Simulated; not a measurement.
LiPt2 under strains and displacements

Method: DFT PBEsol, scalar-relativistic, plane waves, PAW.

Cutoff 420 eV; k points 8×8×8 on the computed 6-atom cell (Γ-centred); Gaussian smearing, width 0.10 eV; no spin polarisation.

Reference cell:

```
CELL_PARAMETERS angstrom
0.00000 3.80000 3.80000
3.80000 0.00000 3.80000
3.80000 3.80000 0.00000
ATOMIC_POSITIONS crystal
Li 0.50000 0.50000 0.50000
Li 0.75000 0.75000 0.75000
Pt 0.12500 0.12500 0.12500
Pt 0.62500 0.12500 0.12500
Pt 0.12500 0.12500 0.62500
Pt 0.12500 0.62500 0.12500
```

Each variant moves atoms of this cell by the vectors given, if any (Å), and then applies a symmetric strain (tensor components, Cartesian axes). The reference cell isn't relaxed at this level. Energies are per atom at zero smearing, counted from the lowest variant. Pressure is positive in compression.

1. no strain; moves: Li2 (-0.042, -0.076, 0.024)
2. no strain; moves: Pt3 (0.000, 0.375, 0.000)
3. strain (xx yy zz yz xz xy, %) 3.77 3.77 3.77 0.00 0.00 0.00
4. strain (xx yy zz yz xz xy, %) -3.15 -3.15 -3.15 0.00 0.00 0.00
5. strain (xx yy zz yz xz xy, %) -3.03 -3.03 -3.03 0.00 0.00 0.00
6. strain (xx yy zz yz xz xy, %) 1.92 2.24 2.24 -2.00 0.24 -0.24; moves: Li1 (0.124, 0.164, -0.164); Li2 (-0.072, -0.054, 0.054); Pt3 (-0.081, -0.094, 0.009); Pt4 (-0.081, -0.009, 0.094); Pt5 (0.113, 0.050, -0.050); Pt6 (-0.002, -0.057, 0.057)
7. strain (xx yy zz yz xz xy, %) 1.00 1.00 1.00 0.00 0.00 0.00
8. strain (xx yy zz yz xz xy, %) 2.41 5.50 5.29 -3.00 -0.43 1.85; moves: Li1 (-0.051, 0.031, 0.016); Li2 (0.039, 0.018, -0.039); Pt3 (0.017, 0.016, 0.069); Pt4 (-0.001, 0.026, -0.009); Pt5 (0.003, -0.074, -0.048); Pt6 (-0.007, -0.016, 0.010)
9. strain (xx yy zz yz xz xy, %) -1.12 10.75 4.63 3.11 0.00 0.00; moves: Li1 (0.033, 0.000, 0.000); Li2 (-0.146, 0.000, 0.000); Pt3 (0.037, 0.061, -0.043); Pt4 (0.037, -0.061, 0.043); Pt5 (0.020, -0.003, -0.222); Pt6 (0.020, 0.003, 0.222)
10. strain (xx yy zz yz xz xy, %) 0.33 0.33 0.33 0.00 0.00 0.00
11. strain (xx yy zz yz xz xy, %) 2.79 2.79 2.79 0.00 0.00 0.00
12. strain (xx yy zz yz xz xy, %) -3.93 -0.93 -0.93 0.00 0.00 0.00; moves: Pt3 (-0.121, -0.022, 0.136); Pt4 (-0.121, 0.022, -0.136); Pt5 (0.121, -0.136, -0.022); Pt6 (0.121, 0.136, 0.022)

```csv
result,ΔE (meV/atom),P (GPa),largest force (eV/Å)
A,119.7,-14.44,0.00
B,175.8,-8.40,4.51
C,425.6,-16.44,2.01
D,0.0,-0.81,0.00
E,285.9,-12.15,3.65
F,73.9,-12.02,0.06
G,347.8,-18.96,0.54
H,287.8,-18.91,0.00
I,87.4,-12.87,0.00
J,0.4,-1.34,0.00
K,222.3,-17.64,0.00
L,70.7,-4.43,1.21
```

Problem. Which variant gave which result?

Solution. A is 7, B is 2, C is 9, D is 4, E is 6, F is 1, G is 8, H is 3, I is 10, J is 5, K is 11, L is 12.

Spin–orbit coupling is left out, which can shift energies with elements as heavy as these.

Timing: 12 timed runs behind this (PBEsol single point; inputs of 6 atoms) needed 7.1 s to 2.3 min of wall time each (median 20 s), on one thread (processor not recorded). The program was a development build.
